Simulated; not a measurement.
HfZn₂: hydrostatic pressure series

Level of theory: DFT PBEsol, scalar-relativistic, plane waves, PAW. Settings: 420 eV cutoff, 8×8×8 k-mesh, Gaussian smearing of 0.10 eV, no spin polarisation.

The relaxed crystal:

```yaml
crystal:
  lattice:
    - [0.00000, 3.61652, 3.61652]
    - [3.61652, 0.00000, 3.61652]
    - [3.61652, 3.61652, 0.00000]
  atoms:
    - { symbol: Hf, position: [0.50000, 0.50000, 0.50000] }
    - { symbol: Hf, position: [0.75000, 0.75000, 0.75000] }
    - { symbol: Zn, position: [0.12500, 0.12500, 0.12500] }
    - { symbol: Zn, position: [0.62500, 0.12500, 0.12500] }
    - { symbol: Zn, position: [0.12500, 0.12500, 0.62500] }
    - { symbol: Zn, position: [0.12500, 0.62500, 0.12500] }
```

Cell and atoms are relaxed at each pressure within the symmetry of the start, at zero temperature, so transitions that lower the symmetry aren't seen. The k-mesh given is that at zero pressure and may differ at others. a, b and c are the lengths of the cell vectors above.

Spin–orbit coupling is left out, which can shift energies with elements as heavy as these.

| P (GPa) | V (Å³/atom) | V/V0 | a (Å) | b (Å) | c (Å) |
| --- | --- | --- | --- | --- | --- |
| -3 | 16.17 | 1.025 | 5.157 | 5.157 | 5.157 |
| 0 | 15.77 | 1.000 | 5.115 | 5.115 | 5.115 |
| 3 | 15.41 | 0.977 | 5.076 | 5.076 | 5.076 |
| 8 | 14.90 | 0.945 | 5.019 | 5.019 | 5.019 |
| 15 | 14.30 | 0.907 | 4.951 | 4.951 | 4.951 |
| 30 | 13.33 | 0.846 | 4.836 | 4.836 | 4.836 |
| 60 | 12.05 | 0.764 | 4.676 | 4.676 | 4.676 |

Task: What bulk modulus and pressure derivative fit these points?

Result: A third-order Birch–Murnaghan fit gives B0 = 125 GPa and B0' = 4.3.

Time and hardware: 7 of the runs behind this (inputs of 6 atoms) needed 41 to 87 s of wall time each (median 52 s), on one thread of Arm Neoverse V1. Of these: PBEsol cell relaxation, 71 s. Launch command: `dft run input.yaml --threads 1 --pin off --max-ram 2560MiB --backend cpu --events-out ev --progress --plain --runs-dir out`. The hosts were shared, and the program was a development build.
